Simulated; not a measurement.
The system is Ti2Te2P.

```xyz
5
Lattice="1.8252 1.0538 9.9445 -1.8252 1.0538 9.9445 0.0000 -2.1075 9.9445" Properties=species:S:1:pos:R:3 pbc="T T T"
Te    0.0000    0.0000   23.0238
Te    0.0000    0.0000    6.8095
Ti    0.0000    0.0000   11.2722
Ti    0.0000    0.0000   18.5612
P     0.0000    0.0000    0.0000
```

The cell is a database's computed one.

Base run:

| Quantity | Value |
| --- | --- |
| Program | unnamed code |
| Functional | PBEsol |
| Potentials or basis | built-in PAW |
| Cutoff | 420 eV |
| Density cutoff | 1680 eV |
| k mesh | 6 × 6 × 6 |
| Occupations | fermi-dirac, width 0.05 eV |
| Spin | no spin polarisation |
| Hubbard terms | Ti d U = 3 eV |

Its results: band gap on the k mesh none (metal or under the smearing width); pressure -0.9 GPa; largest force 0.031 eV/Å.

Problem. After a change of settings the same cell gave: band gap on the k mesh none (metal or under the smearing width); pressure 10.6 GPa; largest force 1.297 eV/Å. Which change was it?
A. hubbard terms from Ti d U = 3 eV to none; hubbard projectors from ortho-atomic (the default) to none
B. k mesh from 6 × 6 × 6 to 8 × 8 × 8; hubbard terms from Ti d U = 3 eV to none; hubbard projectors from ortho-atomic (the default) to none
C. hubbard terms from Ti d U = 3 eV to Ti d U = 8 eV
D. hubbard terms from Ti d U = 3 eV to Ti d U = 6 eV

Solution. C.

Caveats: U without spin polarisation on a metal has little footing; the PAW data sets come from PBE, with cores solved anew for the run's functional, which leaves a small shift of forces and pressure; the U is typed as a test and isn't derived for this compound; forces of over 1 eV/Å show positions far from the minimum, so gaps and moduli don't describe the material at rest (some runs).

Not every run made on this cell is shown here.

Wall-clock times with 5 atoms in the input: PBEsol+U single point (6 runs), 8.7 to 14 s each on 2 threads; PBEsol band structure (2 runs), 16 to 32 s each on 1 to 2 threads. They ran on Arm Neoverse V1 or Intel Xeon at 2.3 GHz. Launch command of the longest: `dft run input.yaml --threads 1 --pin off --max-ram 3584MiB --backend cpu --events-out ev --progress --plain --runs-dir out`. The times give a sense of scale, and aren't a controlled comparison. The hosts were shared, so the times are rough. The program was a development build.
